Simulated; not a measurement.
Ti3Nb:

```
Nb Ti
1.0
    -1.97757    1.97757    4.49151
     1.97757   -1.97757    4.49151
     1.97757    1.97757   -4.49151
Nb Ti
1 3
Direct
  0.00000 0.00000 0.00000
  0.50000 0.50000 0.00000
  0.25000 0.75000 0.50000
  0.75000 0.25000 0.50000
```

The cell comes from a database or a generator and needn't be the stable form of this composition.

Base run:

```yaml
Program: an electronic-structure code
Functional: PBEsol
Potentials_or_basis: all-electron LAPW, scalar-relativistic
Cutoff: 216 eV
Density_cutoff: 865 eV
Basis_error_allowed: 0.002 eV/atom
k_mesh: 9 × 9 × 9
Occupations: fermi-dirac, width 0.05 eV
Spin: no spin polarisation
```

Its results: pressure -5.0 GPa.

Task: The run is repeated on the same cell with these changes: functional from PBEsol to LDA. What comes out?

Result: Pressure -9.2 GPa.

LDA binds more tightly than PBEsol, so the same cell stands under less pressure.

Not every run made on this cell is shown here.

Wall times with 4 atoms in the input: PBEsol band structure, 35 s; LDA band structure, 37 s. They ran on 2 threads of Arm Neoverse V1. This isn't a like-for-like benchmark. The hosts were shared, so the times are rough. The program was a development build.
